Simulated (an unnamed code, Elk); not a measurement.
**MgTl (Pm-3m): two all-electron programs compared**

```xyz
2
Lattice="3.6280 0.0000 0.0000 0.0000 3.6280 0.0000 0.0000 0.0000 3.6280" Properties=species:S:1:pos:R:3 pbc="T T T"
Mg    0.0000    0.0000    0.0000
Tl    1.8140    1.8140    1.8140
```

Cell and positions are as listed in the database, not relaxed. Both programs use PBEsol, scalar-relativistic bands, a 8×8×8 mesh for the density and a 12×12×12 mesh for the levels. Elk 11.2.3 with local patches: APW+lo, RKmax 7.5, extra and conduction local orbitals on the fine mesh. The unnamed code: LAPW with a basis error target of 1 meV/atom.

How do the interband spectra along x compare, as means of ε₂ over windows of 3 eV (independent particles; Gaussian lines of σ = 0.15 eV in the unnamed code, Lorentzian lines of half width 0.19 eV in Elk)?

```
window (eV)   Elk  unnamed  unnamed/Elk
     3 to 6  2.77    2.34        0.84
     6 to 9  0.63    0.54        0.87
    9 to 12  0.38    0.34        0.90
   12 to 15  0.55    0.55        1.01
   15 to 18  0.46    0.46        1.00
   18 to 21  0.42    0.42        1.00
   21 to 24  0.33    0.31        0.95
   24 to 27  0.42    0.43        1.01
```

Lorentzian tails move some weight between windows, most of all next to a gap or a strong peak.

And the Drude plasma energy along x?

Elk's sum at the mesh points (smearing 0.19 eV) gives 8.34 eV, the unnamed code's at the mesh points (smearing 0.027 eV) 7.02 eV, and a sum over the unnamed code's slopes with each state quadratic over its cell 8.49 eV. Sums at mesh points hang on mesh and smearing, so their spread is mostly sampling and not basis.

Keep in mind: no spin-orbit coupling on heavy atoms; these sums move with the mesh, by several per cent and more for small sheets.

Wall time with 2 atoms in the input: PBEsol band structure in the unnamed code, 36 s on one thread of Intel Xeon 6975P-C (Granite Rapids). The hosts were shared, and the unnamed code was a development build.
